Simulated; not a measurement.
Question: Write an input for a full relaxation of cell and atoms of LaAlGe with PBE (scalar-relativistic), a cutoff of 420 eV (density cutoff 4 times that), a Γ-centred 6×6×6 mesh and Gaussian smearing of 0.05 eV, without spin polarisation. Stop at forces under 0.03 eV/Å and stress under 0.3 GPa, or after 60 steps. Forces, stress and eigenvalues are wanted. The structure:
```
La Al Ge
1.0
    -2.1752027107    2.1752027107    7.4386314102
     2.1752027107   -2.1752027107    7.4386314102
     2.1752027107    2.1752027107   -7.4386314102
La Al Ge
2 2 2
Direct
  0.7500000000 0.7500000000 0.0000000000
  0.5000000000 0.0000000000 0.5000000000
  0.3323000000 0.3323000000 0.0000000000
  0.0823000000 0.5823000000 0.5000000000
  0.1660000000 0.1660000000 0.0000000000
  0.9160000000 0.4160000000 0.5000000000
```

Answer: 
```yaml
crystal:
  lattice:
    - [-2.1752027107, 2.1752027107, 7.4386314102]
    - [2.1752027107, -2.1752027107, 7.4386314102]
    - [2.1752027107, 2.1752027107, -7.4386314102]
  atoms:
    - { symbol: La, position: [0.75, 0.75, 0.0] }
    - { symbol: La, position: [0.5, 0.0, 0.5] }
    - { symbol: Al, position: [0.3323, 0.3323, 0.0] }
    - { symbol: Al, position: [0.0823, 0.5823, 0.5] }
    - { symbol: Ge, position: [0.166, 0.166, 0.0] }
    - { symbol: Ge, position: [0.916, 0.416, 0.5] }
basis:
  ecutwfc: 420
  ecutrho_ratio: 4
kpoints:
  mp_grid: { grid: [6, 6, 6] }
hamiltonian:
  xc: pbe
scf:
  occupations: { method: gaussian, width: 0.05 }
output:
  forces: true
  stress: true
  eigenvalues: true
relax:
  f_tol: 0.03
  max_steps: 60
  cell: { stress_tol: 0.3 }
```

Launched as:
```sh
dft run input.yaml --threads 4 --pin off --max-ram 8192MiB --backend cpu --events-out ev --progress --plain --runs-dir out
```

Run as written, it has 56 valence electrons, 2809 plane waves at Γ (in the final cell), 8 symmetry operations and 30 irreducible k-points; it took 21 SCF iterations in all. Run time: 9.4 s on 4 threads of Intel(R) Xeon(R) 6975P-C (Granite Rapids) (shared host), peak memory 0.57 GiB.

The chain of runs began from a cell as deposited in COD, expanded in volume.
